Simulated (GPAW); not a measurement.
# BaS (Fm-3m) in GPAW: a series of runs

Aim: see how the results for BaS move with the level of theory and the settings. Levels: SCAN+D4, PBE, M06-L+D4. Tasks: equation of state, band structure.

Everything below comes from runs of GPAW 26.7.0. Logs are shortened: lines on timing, memory, paths and dates and some standing lists are left out, and cuts for length are marked. The log counts tension as positive stress, the text compression.

**Measured values to compare with.**

A printed reference work, monograph, original work of 1988 reports, for a bulk crystal of BaS at 2 K: band gap 3.806 eV (indirect).

The runs below are set against these values where they give the same quantity.

## (1) Starting point

The structure is cubic, space group Fm-3m (No. 225). Conventional cell: a = 6.387 Å, b = 6.387 Å, c = 6.387 Å, α = 90.00°, β = 90.00°, γ = 90.00°. Around Ba (site symmetry m-3m) lie 6 S at 3.19 Å. S (site symmetry m-3m) has 6 Ba at 3.19 Å as nearest neighbours.

## (2) Equation of state, SCAN+D4

run.py

```python
from ase.calculators.mixing import SumCalculator
from ase.eos import EquationOfState
from ase.io import Trajectory, read
from ase.units import GPa
from dftd4.ase import DFTD4
from gpaw import GPAW, PW

atoms = read('BaS.cif')

traj = Trajectory('eos.traj', 'w')
volumes, energies = [], []
for x in [0.94, 0.96, 0.98, 1.0, 1.02, 1.04, 1.06]:
    a = atoms.copy()
    a.set_cell(atoms.cell * x**(1 / 3), scale_atoms=True)
    calc = GPAW(mode=PW(600),
                xc='MGGA_X_SCAN+MGGA_C_SCAN',
                kpts={'size': (7, 7, 7), 'gamma': True},
                occupations={'name': 'fermi-dirac', 'width': 0.05},
                nbands=16,
                convergence={'density': 1e-05, 'energy': 1e-05},
                maxiter=150,
                txt=f'eos-{x:.2f}.txt')
    a.calc = SumCalculator([calc, DFTD4(method='scan')])
    energies.append(a.get_potential_energy())
    volumes.append(a.get_volume())
    p = -a.get_stress()[:3].mean() / GPa
    calc.write(f'eos-{x:.2f}.gpw')
    traj.write(a)
    print(f'{x:.2f} {volumes[-1]:10.4f} A^3 {energies[-1]:14.6f} eV {p:9.3f} GPa', flush=True)

v0, e0, B = EquationOfState(volumes, energies, eos='birchmurnaghan').fit()
print(f'V0 = {v0:.4f} A^3, E0 = {e0:.6f} eV, B0 = {B / GPa:.2f} GPa')
```

BaS.cif

```cif
data_BaS
_cell_length_a 4.51664456
_cell_length_b 4.51664456
_cell_length_c 4.51664456
_cell_angle_alpha 60.00000000
_cell_angle_beta 60.00000000
_cell_angle_gamma 60.00000000
_space_group_name_H-M_alt 'P1'
_space_group_name_Hall 'P 1'
_space_group_IT_number 1
loop_
_space_group_symop_operation_xyz
'x,y,z'
loop_
_atom_site_label
_atom_site_type_symbol
_atom_site_symmetry_multiplicity
_atom_site_Wyckoff_symbol
_atom_site_fract_x
_atom_site_fract_y
_atom_site_fract_z
_atom_site_occupancy
Ba1 Ba 1 a 0.0000000000 0.0000000000 0.0000000000 1
S1 S 1 a 0.5000000000 0.5000000000 0.5000000000 1
```

Potentials or basis: GPAW PAW data sets (gpaw-data 1.2.1), pw.

On the command line:

```console
$ OMP_NUM_THREADS=1 python run.py
```

The program printed:

```text
__  _  _
 | _ |_)|_||  |
 |__||  | ||/\| - 26.7.0

Input parameters:
  mode=PW(ecut=600.0),
  convergence={'density': 1e-05, 'energy': 1e-05},
  kpts=MonkhorstPack(size=(7, 7, 7), gamma=True),
  maxiter=150,
  nbands=16,
  occupations=Occupations(name='fermi-dirac', width=0.05),
  xc=XC(name='MGGA_X_SCAN+MGGA_C_SCAN')

Diagonalizing LCAO Hamiltonian
Converting LCAO to pw mode

                    S

       Ba

Atoms  # Å, Bohr magnetons
|   | symbol |        x |        y |        z |    initial magnetic moments |
|---|--------|----------|----------|----------|-----------------------------|
| 0 |     Ba | 0.000000 | 0.000000 | 0.000000 | ( 0.0000,  0.0000,  0.0000) |
| 1 |      S | 4.424442 | 2.554453 | 1.806271 | ( 0.0000,  0.0000,  0.0000) |

Unit cell  # Å
| periodic |        x |        y |        z |  lengths |    angles |
|----------|----------|----------|----------|----------|-----------|
|      yes | 4.424442 | 0.000000 | 0.000000 | 4.424442 | 60.000000 |
|      yes | 2.212221 | 3.831679 | 0.000000 | 4.424442 | 60.000000 |
|      yes | 2.212221 | 1.277226 | 3.612542 | 4.424442 | 60.000000 |

Number of symmetries: 48
Symmetry operations  # r_c * U_cc + t_c -> r_c
|    | kind |            matrix            |
|----|------|------------------------------|
|  0 |  σ   |  1, 0, 0,  1, 0,-1,  1,-1, 0 |
|  1 |  C2  |  1, 0, 0,  1,-1, 0,  1, 0,-1 |
|  2 |  E   |  1, 0, 0,  0, 1, 0,  0, 0, 1 |
|  3 |  σ   |  1, 0, 0,  0, 0, 1,  0, 1, 0 |
|  4 |  C4  |  1, 0,-1,  1, 0, 0,  1,-1, 0 |
|  5 |  S6  |  1, 0,-1,  1,-1, 0,  1, 0, 0 |
|  6 |  σ   |  1, 0,-1,  0, 1,-1,  0, 0,-1 |
|  7 |  C3  |  1, 0,-1,  0, 0,-1,  0, 1,-1 |
|  8 |  S6  |  1,-1, 0,  1, 0, 0,  1, 0,-1 |
|  9 |  C4  |  1,-1, 0,  1, 0,-1,  1, 0, 0 |
| 10 |  C3  |  1,-1, 0,  0,-1, 1,  0,-1, 0 |
| 11 |  σ   |  1,-1, 0,  0,-1, 0,  0,-1, 1 |
| 12 |  σ   |  0, 1, 0,  1, 0, 0,  0, 0, 1 |
| 13 |  C4  |  0, 1, 0,  0, 1,-1, -1, 1, 0 |
| 14 |  C3  |  0, 1, 0,  0, 0, 1,  1, 0, 0 |
| 15 |  S6  |  0, 1, 0, -1, 1, 0,  0, 1,-1 |
| 16 |  C2  |  0, 1,-1,  1, 0,-1,  0, 0,-1 |
| 17 |  σ   |  0, 1,-1,  0, 1, 0, -1, 1, 0 |
| 18 |  S4  |  0, 1,-1,  0, 0,-1,  1, 0,-1 |
| 19 |  C4  |  0, 1,-1, -1, 1, 0,  0, 1, 0 |
| 20 |  C3  |  0, 0, 1,  1, 0, 0,  0, 1, 0 |
| 21 |  σ   |  0, 0, 1,  0, 1, 0,  1, 0, 0 |
| 22 |  S6  |  0, 0, 1,  0,-1, 1, -1, 0, 1 |
| 23 |  C4  |  0, 0, 1, -1, 0, 1,  0,-1, 1 |
| 24 |  S4  |  0, 0,-1,  1, 0,-1,  0, 1,-1 |
| 25 |  C3  |  0, 0,-1,  0, 1,-1,  1, 0,-1 |
| 26 |  C2  |  0, 0,-1,  0,-1, 0, -1, 0, 0 |
| 27 |  S6  |  0, 0,-1, -1, 0, 0,  0,-1, 0 |
| 28 |  S4  |  0,-1, 1,  1,-1, 0,  0,-1, 0 |
| 29 |  C4  |  0,-1, 1,  0, 0, 1, -1, 0, 1 |
| 30 |  C2  |  0,-1, 1,  0,-1, 0,  1,-1, 0 |
| 31 |  σ   |  0,-1, 1, -1, 0, 1,  0, 0, 1 |
| 32 |  C3  |  0,-1, 0,  1,-1, 0,  0,-1, 1 |
| 33 |  S6  |  0,-1, 0,  0, 0,-1, -1, 0, 0 |
| 34 |  S4  |  0,-1, 0,  0,-1, 1,  1,-1, 0 |
| 35 |  C2  |  0,-1, 0, -1, 0, 0,  0, 0,-1 |
| 36 |  C2  | -1, 1, 0,  0, 1, 0,  0, 1,-1 |
| 37 |  S6  | -1, 1, 0,  0, 1,-1,  0, 1, 0 |
| 38 |  S4  | -1, 1, 0, -1, 0, 1, -1, 0, 0 |
| 39 |  C3  | -1, 1, 0, -1, 0, 0, -1, 0, 1 |
| 40 |  S6  | -1, 0, 1,  0, 0, 1,  0,-1, 1 |
| 41 |  C2  | -1, 0, 1,  0,-1, 1,  0, 0, 1 |
| 42 |  C3  | -1, 0, 1, -1, 1, 0, -1, 0, 0 |
| 43 |  S4  | -1, 0, 1, -1, 0, 0, -1, 1, 0 |
| 44 |  C2  | -1, 0, 0,  0, 0,-1,  0,-1, 0 |
| 45 |  i   | -1, 0, 0,  0,-1, 0,  0, 0,-1 |
| 46 |  σ   | -1, 0, 0, -1, 1, 0, -1, 0, 1 |
| 47 |  C2  | -1, 0, 0, -1, 0, 1, -1, 1, 0 |

BZ-sampling:
  Number of BZ points: 343
  Number of IBZ points: 20

  Monkhorst-Pack size: [7, 7, 7]
  Monkhorst-Pack shift: [0, 0, 0]

K-points  # in reciprocal-cell coordinates
|     |                                coordinates |     weight |
|-----|--------------------------------------------|------------|
|   0 | (  0.00000000,   0.00000000,   0.00000000) | 0.00291545 |
|   1 | (  0.14285714,   0.14285714,   0.00000000) | 0.01749271 |
|   2 | (  0.14285714,   0.14285714,   0.14285714) | 0.02332362 |
|   3 | (  0.28571429,   0.14285714,   0.14285714) | 0.03498542 |
|   4 | (  0.28571429,   0.28571429,   0.00000000) | 0.01749271 |
|   5 | (  0.28571429,   0.28571429,   0.14285714) | 0.06997085 |
|   6 | (  0.28571429,   0.28571429,   0.28571429) | 0.02332362 |
|   7 | (  0.42857143,  -0.28571429,  -0.28571429) | 0.03498542 |
|   8 | (  0.42857143,   0.28571429,  -0.42857143) | 0.13994169 |
|   9 | (  0.42857143,   0.28571429,  -0.28571429) | 0.06997085 |
| ... |                                            |            |
|  19 | (  0.42857143,   0.42857143,   0.42857143) | 0.02332362 |

Plane wave coefficients: 2085
Cutoff: 600.0 eV

Spin-components: 1 (collinear spins)
Bands:           16
Projectors:      11
Spin-degeneracy: 2
Datatype:        complex128

Parallelization:
  kpt:    1
  domain: 1
  band:   1

Density:
  Valence electrons: 16.0
  Components: 1
  Grid points: [25 25 25]
  Charge: 0.0  # |e|

Potential:
  Grid points: [25 25 25]

species:
  Ba:
    name:    Barium
    Z:       56.0
    valence: 10
    core:    46
    charge:  0.0  # [|e|]
    compensation charges:
      type: gauss
      rc: 0.37  # [Å]
      lmax: 2
    cutoffs:
      filter: 2.06  # [Å]
      core: 2.33  # [Å]
    projectors
    | kind |    occ | energy [eV] | rcut [Å] |
    |------|--------|-------------|----------|
    |   5s |  2.000 |     -33.644 |    1.164 |
    |   6s |  2.000 |      -3.229 |    1.164 |
    |   5p |  6.000 |     -18.744 |    1.164 |
    |    p |        |       0.000 |    1.164 |
    |    d |        |       0.000 |    1.164 |
    |    d |        |      27.211 |    1.164 |

    Using partial waves for Ba as LCAO basis

  S:
    name:    Sulfur
    Z:       16.0
    valence: 6
    core:    10
    charge:  0.0  # [|e|]
    compensation charges:
      type: gauss
      rc: 0.24  # [Å]
      lmax: 2
    cutoffs:
      filter: 1.77  # [Å]
      core: 1.66  # [Å]
    projectors
    | kind |    occ | energy [eV] | rcut [Å] |
    |------|--------|-------------|----------|
    |   3s |  2.000 |     -17.254 |    0.974 |
    |   3p |  4.000 |      -7.008 |    0.979 |
    |    s |        |       9.957 |    0.974 |
    |    p |        |      20.203 |    0.979 |
    |    d |        |       0.000 |    0.900 |

    Using partial waves for S as LCAO basis

Reference energy: -232135.462409  # eV

eigensolver:
  PPCG
  Converge bands: occupied
  niter=2

density mixing:
  MSR1-Mixer
  Pratt-step length: 0.05
  Maximum mixing coefficient: 0.75
  Old densities: 10
  SVD Regularization: 0.005
  Good broyden scale: 1.0
  Trust region scale: 1.0
  Backstep threshold: 4.0
  History deletion threshold: 6.0
  Fourier metric: weight=20.0, sigma=0.015

occupation numbers:
  Fermi-Dirac:
    width: 0.0500  # eV

poisson solver:
  ecut: 4800.0  # eV

xc functional:
  name: MGGA_X_SCAN+MGGA_C_SCAN with 2 nearest neighbor stencil

convergence criteria:
[... 6 lines left out ...]
|iter     | |      energy | eigst |  dens |
|---------|-|-------------|-------|-------|
|iter:   1| |  -50.578205 | -0.13 |       |
|iter:   2| |  -45.593081 | -1.34 | -1.05 |
|iter:   3| |-4670278.320901 | +5.86 | -1.05 |
|iter:   4| |  -30.776304 | +2.25 | +2.26 |
|iter:   5| |  -45.345043 | +1.05 | -0.32 |
|iter:   6| |  -45.260356 | -0.66 | -1.41 |
|iter:   7| |  -45.275248 | -2.18 | -1.44 |
|iter:   8| |  -45.261455 | -2.66 | -1.60 |
|iter:   9| |  -45.261504 | -4.22 | -2.33 |
|iter:  10| |  -45.260983 | -4.43 | -2.33 |
|iter:  11| |  -45.260901 | -5.50 | -2.70 |
|iter:  12| |  -45.260866c| -5.33 | -2.90 |
|iter:  13| |  -45.260865c| -6.75 | -3.74 |
|iter:  14| |  -45.260865c| -7.85c| -4.35 |
|iter:  15| |  -45.260865c| -8.19c| -5.19c|

Converged in 15 steps
Energy contributions relative to reference atoms: (reference = -232135.462409)

Energy contributions:
  Kinetic:           6.448336
  Coulomb:          -4.000058
  Zero:             -0.255858
  External:          0.000000
  Xc:              -47.453285
  Entropy:          -0.000000
  Spinorbit:         0.000000
  ----------------------------
  Free energy:     -45.260865
  Extrapolated:    -45.260865

dipole moment: (-53.452144, -30.860610, -21.821747)  # |e|*Ang

Fermi level: 6.615
Eigenvalues  # (at kpt = [0.000, 0.000, 0.000])
| band index |      eig [eV] | occ [0-2] |
|------------|---------------|-----------|
|          0 |       -21.474 |     2.000 |
|          1 |        -6.075 |     2.000 |
|          2 |        -6.075 |     2.000 |
|          3 |        -6.075 |     2.000 |
|          4 |        -5.758 |     2.000 |
|          5 |         5.162 |     2.000 |
[... 8 lines left out ...]
|         14 |        14.324 |     0.000 |
|         15 |        21.166 |     0.000 |

Gap: 2.437 eV
Transition (v -> c):
  (s=0, k=0, n=7, [0.00, 0.00, 0.00]) -> (s=0, k=16, n=8, [0.43, 0.43, 0.00])
Direct/indirect transitions are different
Direct gap: 2.539 eV
Transition at: (s=0, k=16, n=7, [0.43, 0.43, 0.00])

Stress tensor  # eV/Ang^3
|         x |         y |         z |
|-----------|-----------|-----------|
| -0.028307 |  0.000000 |  0.000000 |
|  0.000000 | -0.028307 |  0.000000 |
|  0.000000 |  0.000000 | -0.028307 |

# Writing to eos-0.94.gpw (mode='')
```

It took 6.4 min on 1 thread of INTEL XEON PLATINUM 8581C at 2.10GHz (Emerald Rapids), shared host; peak memory 0.98 GiB.

What came out:

| Property | Result |
| --- | --- |
| Equilibrium volume | 33.06 Å³/atom (rough: see the caveat) |
| Bulk modulus | 46 GPa (rough) |

Energy against volume, from the lowest point:
| volume (Å³/atom) | energy (meV/atom) |
| --- | --- |
| 30.622 | 29.67 |
| 31.273 | 15.20 |
| 31.925 | 5.86 |
| 32.576 | 0.93 |
| 33.228 | 0.00 |
| 33.879 | 2.62 |
| 34.531 | 8.46 |

Caveat: the PAW data sets were made with another functional, which shifts forces and pressure a little.

## (3) Band structure, PBE

run.py

```python
from ase.dft.bandgap import bandgap
from ase.io import read, write
from ase.units import GPa
from gpaw import GPAW, PW, setup_paths

setup_paths.insert(0, '.')

atoms = read('POSCAR')

calc = GPAW(mode=PW(600),
            xc='PBE',
            kpts={'size': (7, 7, 7), 'gamma': True},
            occupations={'name': 'fermi-dirac', 'width': 0.05},
            nbands=16,
            convergence={'density': 1e-05, 'energy': 1e-05},
            maxiter=150,
            txt='gpaw.txt')
atoms.calc = calc
energy = atoms.get_potential_energy()
forces = atoms.get_forces()
stress = atoms.get_stress()
calc.write('gs.gpw')
write('result.traj', atoms)
print(f'Energy: {energy:.6f} eV')
print('Forces (eV/A):')
print(forces.round(4))
print('Stress (GPa):', (stress / GPa).round(3))
print('Fermi level:', round(calc.get_fermi_level(), 4), 'eV')
print(f'Gap: {bandgap(calc)[0]:.4f} eV, direct: {bandgap(calc, direct=True)[0]:.4f} eV')

path = atoms.cell.bandpath('GXWKGLUWLK,UX', npoints=60, eps=1e-4)
bs_calc = calc.fixed_density(kpts=path, symmetry='off', nbands=29,
                             convergence={'bands': 'CBM+6.0', 'eigenstates': 1e-6}, txt='bands.txt')
bs = bs_calc.band_structure()
bs.write('bs.json')
print(f'Gap on the path: {bandgap(bs_calc)[0]:.4f} eV')
```

POSCAR

```
BaS
1.0
    0.0000000000      3.1937500000      3.1937500000
    3.1937500000      0.0000000000      3.1937500000
    3.1937500000      3.1937500000      0.0000000000
Ba S
1 1
Direct
    0.0000000000      0.0000000000      0.0000000000
    0.5000000000      0.5000000000      0.5000000000
```

Potentials or basis: PAW data sets generated in the run's folder for this functional, pw.

On the command line:

```console
$ gpaw-setup -f PBE Ba S
$ OMP_NUM_THREADS=1 python run.py
```

It took 42 s on 1 thread of INTEL XEON PLATINUM 8581C at 2.10GHz (Emerald Rapids), shared host; peak memory 0.28 GiB.

It converged, with:

- Free energy: -10.1630 eV
- Pressure: 1.2 GPa
- Band gap on the k mesh: 2.19 eV, indirect (least direct gap 2.33 eV)
- Band gap along the path: 2.13 eV, indirect (least direct gap 2.26 eV)

Levels at the corners of the path, in eV from the valence-band top:
| point | band 4 | band 5 | band 6 | band 7 | band 8 | band 9 | band 10 | band 11 | band 12 | band 13 |
| --- | --- | --- | --- | --- | --- | --- | --- | --- | --- | --- |
| Γ | -11.11 | -10.34 | 0.00 | 0.00 | 0.00 | 3.62 | 3.89 | 3.89 | 3.89 | 4.81 |
| X | -11.30 | -10.26 | -0.51 | -0.13 | -0.13 | 2.13 | 5.95 | 6.05 | 7.52 | 7.52 |
| W | -11.45 | -9.71 | -1.10 | -0.48 | -0.48 | 4.30 | 4.30 | 6.31 | 6.89 | 7.54 |
| K | -11.25 | -9.76 | -0.93 | -0.60 | -0.52 | 3.31 | 5.97 | 6.61 | 6.77 | 7.28 |
| Γ | -11.11 | -10.34 | 0.00 | 0.00 | 0.00 | 3.62 | 3.89 | 3.89 | 3.89 | 4.81 |
| L | -11.15 | -9.11 | -1.91 | -1.07 | -1.07 | 5.56 | 5.68 | 6.33 | 6.33 | 8.88 |
| U | -11.25 | -9.76 | -0.93 | -0.60 | -0.52 | 3.31 | 5.97 | 6.61 | 6.77 | 7.28 |
| W | -11.45 | -9.71 | -1.10 | -0.48 | -0.48 | 4.30 | 4.30 | 6.31 | 6.89 | 7.54 |
| L | -11.15 | -9.11 | -1.91 | -1.07 | -1.07 | 5.56 | 5.68 | 6.33 | 6.33 | 8.88 |
| K | -11.25 | -9.76 | -0.93 | -0.60 | -0.52 | 3.31 | 5.97 | 6.61 | 6.77 | 7.28 |
| U | -11.25 | -9.76 | -0.93 | -0.60 | -0.52 | 3.31 | 5.97 | 6.61 | 6.77 | 7.28 |
| X | -11.30 | -10.26 | -0.51 | -0.13 | -0.13 | 2.13 | 5.95 | 6.05 | 7.52 | 7.52 |

Caveat: spin-orbit coupling is left out, which moves the levels of the heavy elements.

## (4) Equation of state, M06-L+D4

run.py

```python
from ase import Atoms
from ase.calculators.mixing import SumCalculator
from ase.eos import EquationOfState
from ase.io import Trajectory
from ase.units import GPa
from dftd4.ase import DFTD4
from gpaw import GPAW, PW

atoms = Atoms(['Ba', 'S'],
              cell=[[0.0, 3.19375, 3.19375],
                    [3.19375, 0.0, 3.19375],
                    [3.19375, 3.19375, 0.0]],
              scaled_positions=[[0.0, 0.0, 0.0],
                                [0.5, 0.5, 0.5]],
              pbc=True)

traj = Trajectory('eos.traj', 'w')
volumes, energies = [], []
for x in [0.94, 0.96, 0.98, 1.0, 1.02, 1.04, 1.06]:
    a = atoms.copy()
    a.set_cell(atoms.cell * x**(1 / 3), scale_atoms=True)
    calc = GPAW(mode=PW(600),
                xc='M06-L',
                kpts={'size': (7, 7, 7), 'gamma': True},
                occupations={'name': 'fermi-dirac', 'width': 0.05},
                nbands=16,
                convergence={'density': 1e-05, 'energy': 1e-05},
                maxiter=150,
                txt=f'eos-{x:.2f}.txt')
    a.calc = SumCalculator([calc, DFTD4(method='m06l')])
    energies.append(a.get_potential_energy())
    volumes.append(a.get_volume())
    p = -a.get_stress()[:3].mean() / GPa
    calc.write(f'eos-{x:.2f}.gpw')
    traj.write(a)
    print(f'{x:.2f} {volumes[-1]:10.4f} A^3 {energies[-1]:14.6f} eV {p:9.3f} GPa', flush=True)

v0, e0, B = EquationOfState(volumes, energies, eos='birchmurnaghan').fit()
print(f'V0 = {v0:.4f} A^3, E0 = {e0:.6f} eV, B0 = {B / GPa:.2f} GPa')
```

Potentials or basis: GPAW PAW data sets (gpaw-data 1.2.1), pw.

On the command line:

```console
$ OMP_NUM_THREADS=1 python run.py
```

The program printed:

```text
__  _  _
 | _ |_)|_||  |
 |__||  | ||/\| - 26.7.0

Input parameters:
  mode=PW(ecut=600.0),
  convergence={'density': 1e-05, 'energy': 1e-05},
  kpts=MonkhorstPack(size=(7, 7, 7), gamma=True),
  maxiter=150,
  nbands=16,
  occupations=Occupations(name='fermi-dirac', width=0.05),
  xc=XC(name='M06-L')

Diagonalizing LCAO Hamiltonian
Converting LCAO to pw mode

                 S

       Ba

Atoms  # Å, Bohr magnetons
|   | symbol |        x |        y |        z |    initial magnetic moments |
|---|--------|----------|----------|----------|-----------------------------|
| 0 |     Ba | 0.000000 | 0.000000 | 0.000000 | ( 0.0000,  0.0000,  0.0000) |
| 1 |      S | 3.128553 | 3.128553 | 3.128553 | ( 0.0000,  0.0000,  0.0000) |

Unit cell  # Å
| periodic |        x |        y |        z |  lengths |    angles |
|----------|----------|----------|----------|----------|-----------|
|      yes | 0.000000 | 3.128553 | 3.128553 | 4.424442 | 60.000000 |
[... 212 lines left out ...]
|iter:  23| |  -24.054841c| -6.92 | -5.04c|
|iter:  24| |  -24.054841c| -9.18c| -5.58c|

Converged in 24 steps
Energy contributions relative to reference atoms: (reference = -232135.462409)

Energy contributions:
  Kinetic:          -7.327578
  Coulomb:          10.101340
  Zero:             -0.924435
  External:          0.000000
  Xc:              -25.904169
  Entropy:          -0.000000
  Spinorbit:         0.000000
  ----------------------------
  Free energy:     -24.054841
  Extrapolated:    -24.054841

dipole moment: (-37.760969, -37.760969, -37.760969)  # |e|*Ang

Fermi level: 6.238
Eigenvalues  # (at kpt = [0.000, 0.000, 0.000])
| band index |      eig [eV] | occ [0-2] |
|------------|---------------|-----------|
|          0 |       -20.937 |     2.000 |
|          1 |        -5.853 |     2.000 |
|          2 |        -5.661 |     2.000 |
|          3 |        -5.661 |     2.000 |
|          4 |        -5.661 |     2.000 |
|          5 |         5.209 |     2.000 |
[... 8 lines left out ...]
|         14 |        12.768 |     0.000 |
|         15 |        21.248 |     0.000 |

Gap: 2.101 eV
Transition (v -> c):
  (s=0, k=0, n=7, [0.00, 0.00, 0.00]) -> (s=0, k=16, n=8, [0.43, 0.43, 0.00])
Direct/indirect transitions are different
Direct gap: 2.199 eV
Transition at: (s=0, k=16, n=7, [0.43, 0.43, 0.00])

Stress tensor  # eV/Ang^3
|         x |         y |         z |
|-----------|-----------|-----------|
| -0.036038 |  0.000000 |  0.000000 |
|  0.000000 | -0.036038 |  0.000000 |
|  0.000000 |  0.000000 | -0.036038 |

# Writing to eos-0.94.gpw (mode='')
```

stdout:

```text
0.94    61.2436 A^3     -24.138415 eV     5.562 GPa
0.96    62.5466 A^3     -24.179026 eV     4.143 GPa
0.98    63.8497 A^3     -24.208714 eV     2.864 GPa
1.00    65.1527 A^3     -24.228413 eV     1.715 GPa
1.02    66.4558 A^3     -24.239200 eV     0.678 GPa
1.04    67.7589 A^3     -24.242001 eV    -0.255 GPa
1.06    69.0619 A^3     -24.237458 eV    -1.094 GPa
V0 = 67.5799 A^3, E0 = -24.242047 eV, B0 = 46.95 GPa
```

Wall time 14 min (1 thread of INTEL XEON PLATINUM 8581C at 2.10GHz (Emerald Rapids), shared host); peak memory 0.94 GiB.

What came out:

```
Equilibrium volume : 33.79 Å³/atom (rough: see the caveat)
Bulk modulus       : 47 GPa (rough)
```

Energy against volume, from the lowest point:
| volume (Å³/atom) | energy (meV/atom) |
| --- | --- |
| 30.622 | 51.79 |
| 31.273 | 31.49 |
| 31.925 | 16.64 |
| 32.576 | 6.79 |
| 33.228 | 1.40 |
| 33.879 | 0.00 |
| 34.531 | 2.27 |

Caveat: the PAW data sets were made with another functional, which shifts forces and pressure a little.

## (5) How close it comes

Step 3. A measured gap of BaS is 3.806 eV (indirect; 2 K; a printed reference work, monograph, original work of 1988); the calculated 2.13 eV misses it by -1.67 eV. Spin-orbit coupling on Ba is left out. The value is that of PBE, without temperature or zero-point motion. Semilocal functionals fall short of measured gaps as a rule.
